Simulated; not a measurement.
Bands of ZrAl3

```
Zr Al
1.0
     4.08196    0.00000    0.00000
     0.00000    4.08196    0.00000
     0.00000    0.00000    4.08196
Zr Al
1 3
Cartesian
  0.0000 0.0000 0.0000
  0.0000 2.0410 2.0410
  2.0410 0.0000 2.0410
  2.0410 2.0410 0.0000
```

Atoms are numbered in the order listed.

The cell is the one relaxed in the Materials Project (mp-569775), not relaxed further here; entries there can be hypothetical.

Spin polarisation is left out, and whether a magnetic state lies lower isn't shown here.

All numbers below come from an electronic-structure code, DFT, PBEsol, all-electron LAPW, scalar-relativistic.

Sampling and basis: a Γ-centred 10×10×10 k mesh, Fermi–Dirac smearing of 0.08 eV, basis error target 1 meV/atom, no spin polarisation.

Points in fractions of the reciprocal vectors of this cell: Γ (0, 0, 0), X (0, 0.5, 0), M (0.5, 0.5, 0), R (0.5, 0.5, 0.5). The path joins them by straight lines in the order Γ–X–M–Γ–R–X–R–M; legs that retrace an earlier one aren't tabulated. Energies are in eV from the Fermi level.

Question: Metal or insulator at this level of theory?

Answer: No gap opens: metallic or semimetallic.

Question: Tabulate bands 26 to 31, counted from the lowest band of the run, along the path.

Answer: 
```csv
k (1/Å),point,band 26,band 27,band 28,band 29,band 30,band 31
0.00,Γ,-1.98,-1.98,0.29,0.29,0.29,1.02
0.19,,-2.08,-1.76,0.34,0.34,0.34,1.63
0.38,,-2.32,-1.10,0.47,0.51,0.51,1.90
0.58,,-2.54,-0.04,0.61,0.75,0.75,0.83
0.77,X,-2.63,0.39,0.67,0.88,0.88,1.17
0.96,,-2.53,-0.25,0.54,0.86,1.36,1.51
1.15,,-2.24,-1.01,0.36,0.92,1.60,2.24
1.35,,-1.85,-1.47,0.80,0.87,1.27,1.71
1.54,M,-1.63,-1.63,0.74,0.83,1.42,1.85
1.81,,-1.92,-1.43,0.22,1.26,1.39,1.66
2.08,,-2.20,-0.88,-0.52,0.25,2.28,2.56
2.36,,-2.13,-1.09,-0.13,0.06,0.91,2.24
2.63,Γ,-1.98,-1.98,0.29,0.29,0.29,1.02
2.96,,-1.43,-1.43,0.14,0.14,0.75,2.84
3.29,,-2.14,-2.14,0.42,1.37,1.37,1.81
3.63,,-2.80,-2.80,-2.45,1.83,2.07,2.07
3.96,R,-2.97,-2.97,-2.97,0.78,2.01,2.01
4.23,,-3.30,-2.98,-2.50,1.54,2.13,2.15
4.50,,-2.96,-2.68,-0.71,1.65,2.06,2.35
4.78,,-2.81,-1.06,1.02,1.32,1.50,1.57
5.05,X,-2.63,0.39,0.67,0.88,0.88,1.17
6.14,R,-2.97,-2.97,-2.97,0.78,2.01,2.01
6.33,,-3.41,-2.81,-2.81,1.23,1.99,2.23
6.52,,-2.56,-2.39,-2.39,1.47,1.93,3.40
6.71,,-1.89,-1.89,-0.96,1.44,1.88,2.49
6.91,M,-1.63,-1.63,0.74,0.83,1.42,1.85
```

Time and hardware: the run behind this (4 atoms in its input) needed 29 s of wall time on one thread (processor not recorded). The program was a development build.
